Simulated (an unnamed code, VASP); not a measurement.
# Cross-check of LiFeAs between VASP and the unnamed code

Aim: how closely do two programs agree when they are given the same cell, functional and k mesh? The structure shown comes from an earlier run, which isn't shown and may have moved the atoms alone.

Main program and level: unnamed code; plane waves, with VASP 6.6.1 beside it; PBEsol.

## 1. Set-up

It takes space group P4/nmm (No. 129, tetragonal). The conventional cell has a = 3.725 Å, b = 3.725 Å, c = 6.062 Å, α = 90.00°, β = 90.00°, γ = 90.00°. Nearest to Li lie 5 As at 2.67 to 2.72 Å and 4 Fe at 2.75 Å. Fe has 4 As at 2.31 Å and 4 Fe at 2.63 Å and 4 Li at 2.75 Å nearest. As has 4 Fe at 2.31 Å and 5 Li at 2.67 to 2.72 Å nearest. Farther neighbours are not listed.

## 2. The unnamed code: elastic constants, PBEsol

The unnamed code runs on its default PAW (the set named soft_2) files.

Elastic constants are differences of stresses under small strains, so they test the stress and the mesh.

input.yaml

```yaml
crystal:
  lattice:
    - [3.7249838572, 0.0, 0.0]
    - [0.0, 3.7249838572, 0.0]
    - [0.0, 0.0, 6.0623242296]
  atoms:
    - { symbol: Li, position: [0.5, 0.0, 0.6652357224] }
    - { symbol: Li, position: [0.0, 0.5, 0.3347642776] }
    - { symbol: Fe, position: [0.0, 0.0, 0.0], spin: 0.41 }
    - { symbol: Fe, position: [0.5, 0.5, 0.0], spin: 0.41 }
    - { symbol: As, position: [0.5, 0.0, 0.2249015674] }
    - { symbol: As, position: [0.0, 0.5, 0.7750984326] }
kpoints:
  mp_grid: { grid: [6, 6, 4] }
hamiltonian:
  xc: pbesol
scf:
  occupations: { method: methfessel_paxton, width: 0.25 }
output:
  forces: true
  stress: true
  eigenvalues: true
  populations: true
magnetization:
  spin_polarized: true
elastic:
  mode: relaxed_ion
  stencil: two_point
  amplitude: 0.01
```

Run with:

```console
$ dft run input.yaml --threads 4 --pin off --max-ram 16384MiB --backend cpu --events-out ev --progress --plain --runs-dir out
```

Numbers of over 12 decimals in the logs are rounded to 6 here.

The log of the run:

```text
Engine: dft, x86_64-unknown-linux-gnu
Pseudopotentials: kind: paw
Pseudopotential: Li, paw, valence charge 3, recommended cutoff 420 eV (normal), Li.paw
Pseudopotential: Fe, paw, valence charge 16, recommended cutoff 420 eV (normal), Fe.paw
Pseudopotential: As, paw, valence charge 15, recommended cutoff 420 eV (normal), As.paw
Functional definition: PBEsol
  exchange = pbesol_x
  correlation = pbesol_c
Crystal: 6 atoms, lattice volume = 84.118 Å³
Basis set: ecut = 420 eV, 1661 PW (Γ), exchange–correlation on 54×54×90 points (8 copies of the dense FFT grid, shifted against one another)
Bands: 42, of which v1, the nominal top of the filled ones, is band 34 counted from 1 (33 counted from 0)
Symmetry: 16 space group operations
Space group: P4/nmm (ITA 129), of the structure as read, at distance tolerance 4.4e-5 Å
Magnetic group: BNS 129.411 (UNI 1071), of the structure as read, at distance tolerance 4.4e-5 Å
k-points: 30 of 144
Non-local potential: Li, projectors of the file, l = 0: 3, l = 1: 2, l = 2: 1
Non-local potential: Fe, projectors of the file, l = 0: 3, l = 1: 2, l = 2: 3, l = 3: 1
Non-local potential: As, projectors of the file, l = 0: 2, l = 1: 2, l = 2: 3, l = 3: 1
PAW form: soft (Blöchl's): semilocal exchange-correlation on the pseudo side does not see the compensation charge
PAW frozen core: Fe, regenerated for the run's functional, and the local potential with it (the file was generated under x = pbe(κ = 0.804, μ = 0.219515), c = pbe(β = 0.066725))
PAW frozen core: As, regenerated for the run's functional, and the local potential with it (the file was generated under x = pbe(κ = 0.804, μ = 0.219515), c = pbe(β = 0.066725))
PAW one-centre angular grid: Li, 110 points (default); XC on 64 Gauss nodes
PAW one-centre angular grid: Fe, 590 points (default); XC on 64 Gauss nodes
PAW one-centre angular grid: As, 590 points (default); XC on 64 Gauss nodes
Initial density: superposition of atomic densities (chi_scale 0.1, normalization cell, long waves kept (reshape's long-wave potential 0.04 eV rms))
Starting moments: Σ|m| = 0.82 μB on 2 of 6 sites
Initial wavefunctions: pseudopotential atomic-orbital guess
Functional: x = pbesol(κ = 0.804, μ = 0.123457), c = pbesol(β = 0.046)
SCF 1 converged in 22 iterations: F = -18932.601386 eV  dr2 = 7.49e-10
  greatest PAW one-centre occupation: 1.001 electrons in one spin orbital (limit 2), on the Fe atom at site 3 (counted from 0), in its partial waves of l = 1
Initial density: read from a saved state, or passed on in memory by an earlier SCF of this step, an earlier step, the calling program or the single point that the run made first
Stability of the state it starts from, as read at its close in the collinear treatment: not read, because cold or Methfessel-Paxton smearing, or corrected tetrahedra, fill the levels in a way that the test cannot read (fill_not_monotonic); its run was given moments
Starting moments: Σ|m| = 0.82 μB on 2 of 6 sites; this step starts from the density that it was given
iter 1 solved again at ethr=1.63e-7 eV; its pass at ethr=3.10e-3 eV (dr2=1.11e-4 eV) is discarded
SCF iter   1: F=—  HF=-18932.601383 eV  |F-HF|=—  |Δ(HF+E_count)|=         —  Δρ=1.19e-6 (↑1.19e-6 ↓7.57e-7)  dr2=1.15e-9  dr2_m=6.78e-10  M=0.677 μB ∫|m|=0.888 μB  β_m=0.30  ethr=1.63e-7  ⟨swp⟩=3.0  Hψ=14314  notcnv=0
eigensolver tolerance schedule: the retry pair's looser diagonalisation over-reported the residual by 96138.67 of it (diagonalisation noise at an unbounded share of the residual, at the tolerance the schedule requests for it); recorded, not acted on — ethr = c·dr2/N_el stays at c = 1.0e-1
preconditioner: auto → Kerker (q_TF=auto, 2.633 Å⁻¹)  [metal: Δε(μ)=0.034 eV  Ē_g=7.087 eV  σ=0.250 eV  W_gap=0.12  n_scr=28 (ndim 8)  ℏωp=21.4 eV  f_vac=0.019  D(μ)=2.87/eV (n_scr^D=20)]
spin=Collinear: Kerker preconditioning applied to the charge; magnetization (m = ρ↑ − ρ↓) channel mixes plain (no charge-response kernel on spin).
SCF iter   2: F=—  HF=-18932.601386 eV  |F-HF|=—  |Δ(HF+E_count)|=   3.54e-6  S|Δr|=    0.00e0  Δρ=9.36e-7 (↑8.06e-7 ↓9.36e-7)  dr2=2.68e-10  dr2_m=5.51e-10  M=0.677 μB ∫|m|=0.888 μB  β_m=0.65  ethr=1.69e-12  ⟨swp⟩=3.2  Hψ=6745  notcnv=0
SCF iter   3: F=—  HF=-18932.601386 eV  |F-HF|=—  |Δ(HF+E_count)|=  1.42e-10  S|Δr|=    0.00e0  Δρ=8.16e-7 (↑8.16e-7 ↓3.28e-7)  dr2=4.34e-10  dr2_m=2.38e-10  M=0.677 μB ∫|m|=0.888 μB  β_m=0.82  ethr=3.94e-13 (applied; sched 1.00e-12)  ⟨swp⟩=2.0  Hψ=3950  notcnv=0
SCF iter   4: F=—  HF=-18932.601386 eV  |F-HF|=—  |Δ(HF+E_count)|=  1.13e-10  S|Δr|=    0.00e0  Δρ=5.05e-7 (↑2.00e-7 ↓5.05e-7)  dr2=2.69e-10  dr2_m=2.66e-11  M=0.677 μB ∫|m|=0.888 μB  β_m=0.77  ethr=6.38e-13 (applied; sched 1.00e-12)  ⟨swp⟩=2.3  Hψ=4221  notcnv=0
[...]
iter 1 solved again at ethr=1.00e-12 eV; its pass at ethr=3.10e-3 eV (dr2=8.10e-14 eV) is discarded
SCF iter   1: F=—  HF=-18932.599866 eV  |F-HF|=—  |Δ(HF+E_count)|=         —  Δρ=3.90e-9 (↑3.90e-9 ↓2.49e-9)  dr2=1.35e-14  dr2_m=4.51e-15  M=0.678 μB ∫|m|=0.890 μB  β_m=0.30  ethr=1.00e-12  ⟨swp⟩=1.9  Hψ=10467  notcnv=0
[...]
Step filling:    the computed levels leave a gap of 0.0002 eV = 0.0 smearing widths at the electron count; against every level under it full and every level over it empty, smearing changes F+E_penalty+E_count by +5.529 meV and its σ→0 estimate by +1.677 meV
--- Per-component energies (eV) ---
  E_band       = -1202.842668
  E_kinetic    = 969.124124
  E_local      = -11508.615581  (includes V_loc(G=0)·N_el)
  E_nonlocal   = -965.077847
  E_hartree    = 5478.367086
  E_xc         = -417.961051
  E_vxc        = -495.837334  (∫ρ·V_xc dr)
  E_paw        = -6296.470480  (= ΣΔE_a)
  E_vpaw       = -159.171901  (= ΣTr[D̂ρ^β])
  E_aug_tail   = 0.001698  (compensation charges beyond the density's cutoff)
  E_ewald      = -6194.276004
  E_core_change = 2.291261  (= ΣΔE_core)
  E_smearing   = 0.015408  (= −TS)
  E_closure    = 0.000000  (closes the sum)
  Σ components = -18932.601386   (vs F -18932.601386, Δ=0.00e0)
--- Forces (eV/Å), atoms counted from 1 ---
  atom   1  Li     0.00000000     0.00000000     0.00000349
  atom   2  Li     0.00000000     0.00000000    -0.00000349
  atom   3  Fe     0.00000000     0.00000000    -0.00000000
  atom   4  Fe     0.00000000     0.00000000     0.00000000
  atom   5  As     0.00000000     0.00000000     0.00003692
  atom   6  As     0.00000000     0.00000000    -0.00003692
  max |Σ_I F_I| component: 6.78e-21 eV/Å
--- Stress (GPa, compression-positive) ---
       -0.001816       0.000000       0.000000
        0.000000      -0.001816       0.000000
        0.000000       0.000000      -0.005352
  P = ⅓ Tr σ = -0.0030 GPa (-0.030 kbar)
--- Band table (eV; the first three rows and the last of 60) ---
  k-point 0 ↑: bands = [... 30 lower, 10.4043, 11.1289, 11.1289, 11.2548, 12.1064, 12.9845, 14.4331, 14.4331, ... 4 higher]
  k-point 1 ↑: bands = [... 30 lower, 10.4331, 11.1940, 11.1940, 11.2545, 11.9829, 12.1064, 13.9266, 13.9266, ... 4 higher]
  k-point 2 ↑: bands = [... 30 lower, 10.4627, 11.1100, 11.2543, 11.2793, 11.2793, 12.1065, 13.5037, 13.5037, ... 4 higher]
  k-point 29 ↓: bands = [... 30 lower, 9.5934, 9.5934, 10.7112, 10.7112, 11.3133, 11.3133, 12.7381, 12.7381, ... 4 higher]
--- Elastic constants: 4 strain directions × 2 members + reference (group order 16) ---
  dense FFT box of the reference and of every strained cell: 27×27×45
  strains applied: 11, 33, 23, 12; error gains: componentwise 1.00 (the most a stress slope's error grows in a printed constant), spectral 1.41 (1 for all six strains in a standard setting)
  reference relaxed by the batch: 3 steps; max|allowed force component| 4.09e-4 eV/Å at the deck's positions, 3.69e-5 at the last accepted step, 3.69e-5 by the solve of record
  largest displacement 1.2e-4 Å; the constants are those of the deck's cell at these positions:
  atoms:
    - { symbol: Li, position: [0.5, 0.0, 0.665216] }
    - { symbol: Li, position: [0, 0.5, 0.334784] }
    - { symbol: Fe, position: [0, 0.0, 0] }
    - { symbol: Fe, position: [0.5, 0.5, 0] }
    - { symbol: As, position: [0.5, 0, 0.224904] }
    - { symbol: As, position: [0, 0.5, 0.775096] }
  C = ∂σ_k/∂η_j (tension-positive GPa; Voigt order 11 22 33 23 13 12):
       167.294     42.292     35.031      0.000      0.000     -0.000
        42.292    167.294     35.031      0.000      0.000     -0.000
        35.054     35.054    109.771      0.000      0.000     -0.000
         0.000      0.000      0.000     30.414      0.000      0.000
         0.000      0.000      0.000      0.000     30.414      0.000
        -0.000     -0.000      0.000      0.000      0.000     57.848
  reference stress σ⁰ (GPa):      0.002      0.002      0.005     -0.000     -0.000     -0.000
  C* (energy form; C + prestress term) asymmetry max|C*_kj − C*_jk| = 2.674e-2 GPa — a small one proves nothing (zero by symmetry where the batch's group is 432, −43m or m−3m); a large one is finite-difference/SCF noise where every solve meets its electron count
  moduli (Voigt/Reuss/Hill, GPa): K = 74.35/71.12/72.73   G = 45.87/41.41/43.64   E = 109.09   ν = 0.250
  mechanically stable: yes (min eigenvalue of sym C = 30.41 GPa)
  the stresses are not corrected for the forces that the relaxations left standing (`elastic.f_tol`)
  strain η (Voigt 11):  stress-route row diagonal C_11 = 167.29 GPa, energy-path curvature d²(F+E_count+ΔE)/dδ²/Ω₀ = 167.32 GPa
         δ    σ_11 (GPa)             F (eV)   n_scf  n_hpsi   n_pw
    -1.000e-2      -1.6940      -18932.5969640       2   28802   1652   relax 4 steps, max|allowed force component| 1.77e-5 eV/Å
     1.000e-2       1.6519      -18932.5970138       2   28880   1684   relax 4 steps, max|allowed force component| 2.29e-6 eV/Å
  strain η (Voigt 33):  stress-route row diagonal C_33 = 109.77 GPa, energy-path curvature d²(F+E_count+ΔE)/dδ²/Ω₀ = 109.77 GPa
         δ    σ_33 (GPa)             F (eV)   n_scf  n_hpsi   n_pw
    -1.000e-2      -1.1451      -18932.5984365       2   18018   1644   relax 4 steps, max|allowed force component| 9.50e-6 eV/Å
     1.000e-2       1.0503      -18932.5985541       2   18045   1696   relax 4 steps, max|allowed force component| 1.77e-5 eV/Å
  strain η (Voigt 23):  stress-route row diagonal C_44 = 30.41 GPa, energy-path curvature d²(F+E_count+ΔE)/dδ²/Ω₀ = 30.35 GPa
         δ    σ_23 (GPa)             F (eV)   n_scf  n_hpsi   n_pw
    -1.000e-2      -0.3042      -18932.6005846       2   33689   1664   relax 5 steps, max|allowed force component| 1.75e-5 eV/Å
     1.000e-2       0.3041      -18932.6005846       2   33639   1664   relax 4 steps, max|allowed force component| 4.76e-5 eV/Å
  strain η (Voigt 12):  stress-route row diagonal C_66 = 57.85 GPa, energy-path curvature d²(F+E_count+ΔE)/dδ²/Ω₀ = 57.74 GPa
         δ    σ_12 (GPa)             F (eV)   n_scf  n_hpsi   n_pw
    -1.000e-2      -0.5785      -18932.5998656       2   23428   1660   relax 3 steps, max|allowed force component| 6.52e-7 eV/Å
     1.000e-2       0.5785      -18932.5998656       2   23423   1660   relax 3 steps, max|allowed force component| 3.41e-5 eV/Å
--- Löwdin populations: 6 sites ---
  site symbol       q [e]    m [muB]
     0     Li      2.4069    -0.0067
     1     Li      2.4069    -0.0067
     2     Fe     15.7496     0.3957
     3     Fe     15.7496     0.3957
     4     As     15.5193    -0.0447
     5     As     15.5193    -0.0447
  spilling = 0.009535 (of n_electrons = 68.000000)
[key lines of the parts left out:]
SCF converged after 10 iterations
Magnetization: 0.6769 μB (34.3384 up, 33.6616 down)
Free energy (F): -18932.601386 eV
Fermi energy:    11.292908 eV
```

Wall time 2.1 min (4 threads of Intel Xeon Platinum 8559C (Emerald Rapids), shared host); peak memory 0.78 GiB.

Reading the cycles: dr2 is the Hartree energy of the density residual (eV), the measure of convergence; HF is the Harris–Foulkes estimate of the energy, which meets the free energy F at convergence.

[end of part 1 of 3]

[Lines on the potential files, build, host, timing and source positions are cut from VASP's logs without a mark.]

[Logs are printed without paths, hosts, clocks, repeated set-up lines and the standing remarks that a program may print on its own settings, such as how far it seeks lower states.]

[Hosts, paths, dates, database ids (printed as entryN), source tags and the programs' standing remarks are cut or masked in the printed files.]

[VASP runs that did not converge can be left out without a line of their own.]
